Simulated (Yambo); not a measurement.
Here is a Yambo 5.3.0 calculation.

optics7.in

```
optics
chi
Chimod= "HARTREE"
% BndsRnXd
 1 | 19 |
%
NGsBlkXd= 3 Ry
% LongDrXd
 0 | 0 | 1 |
%
% QpntsRXd
 1 | 1 |
%
% EnRngeXd
 0 | 30 | eV
%
% DmRngeXd
 0.1 | 0.1 | eV
%
ETStpsXd= 150
% XfnQP_E
 0.98 | 1.0 | 1.0 |
%
```

File scf.in:

```
&CONTROL
  calculation = 'scf'
  prefix = 'pwscf'
  outdir = './tmp'
  pseudo_dir = './pseudo'
/
&SYSTEM
  ibrav = 0
  nat = 2
  ntyp = 2
  ecutwfc = 48
  nbnd = 9
  occupations = 'smearing'
  smearing = 'fd'
  degauss = 0.00367493
  force_symmorphic = .true.
/
&ELECTRONS
  conv_thr = 4d-10
  electron_maxstep = 120
  mixing_beta = 0.5
/
ATOMIC_SPECIES
P     30.9738 P.upf
Al    26.9815 Al.upf
CELL_PARAMETERS bohr
   0.0000000000    5.1504485527    5.1504485527
   5.1504485527    0.0000000000    5.1504485527
   5.1504485527    5.1504485527    0.0000000000
ATOMIC_POSITIONS bohr
P      7.7256728290    7.7256728290    7.7256728290
Al     0.0000000000    0.0000000000    0.0000000000
K_POINTS automatic
8 8 8 0 0 0
```

The input nscf.in:

```
&CONTROL
  calculation = 'nscf'
  prefix = 'pwscf'
  outdir = './tmp'
  pseudo_dir = './pseudo'
/
&SYSTEM
  ibrav = 0
  nat = 2
  ntyp = 2
  ecutwfc = 48
  nbnd = 154
  occupations = 'fixed'
  force_symmorphic = .true.
/
&ELECTRONS
  conv_thr = 1d-08
  diago_full_acc = .true.
  diago_thr_init = 1d-06
/
ATOMIC_SPECIES
P     30.9738 P.upf
Al    26.9815 Al.upf
CELL_PARAMETERS bohr
   0.0000000000    5.1504485527    5.1504485527
   5.1504485527    0.0000000000    5.1504485527
   5.1504485527    5.1504485527    0.0000000000
ATOMIC_POSITIONS bohr
P      7.7256728290    7.7256728290    7.7256728290
Al     0.0000000000    0.0000000000    0.0000000000
K_POINTS automatic
6 6 6 0 0 0
```

Potentials or basis: PseudoDojo 0.4.1 SR LDA standard.

Run with:

```bash
$ OMP_NUM_THREADS=1 pw.x -in scf.in > scf.out
$ OMP_NUM_THREADS=1 pw.x -in nscf.in > nscf.out
$ cd tmp/pwscf.save; p2y; mv SAVE ../..; cd ../..
$ OMP_NUM_THREADS=1 yambo
$ OMP_NUM_THREADS=1 yambo -F optics7.in -J optics7 -C optics7_out
```

(1) What does it give for the electronic dielectric constant along the field?

(2) What does it give for the electronic dielectric constant along the field, independent particles?

(3) Predict the band gap on the k mesh, mean-field level.

(4) What does it give for the peak of the energy-loss function?

Answers

(1) 7.54.

(2) 8.49.

(3) 1.44 eV, indirect (least direct gap 3.13 eV).

(4) 17.5 eV.

Caveat: the scissor is the correction of the direct gap in an earlier G0W0 run on the same states; spectra need much finer meshes, so this one isn't converged; these spectra lack excitons.

**Measured values to compare with.**

A printed reference work, data compilation reports, for a bulk crystal of AlP at 4.2 K: band gap 2.505 eV (indirect).

A measured gap of AlP is 2.505 eV (indirect; 4.2 K; a printed reference work, data compilation); the calculated 1.44 eV misses it by -1.06 eV. The value is that of LDA on a finite k mesh, which can miss the band edges, without temperature or zero-point motion. Semilocal functionals fall short of measured gaps as a rule.

Timing: the Yambo run behind this (2 atoms in its input) took 8.4 s of wall time on one thread of AMD EPYC 7R43 (Zen 3). The host was shared with other jobs, which can slow a run. The ground-state run before it isn't counted.
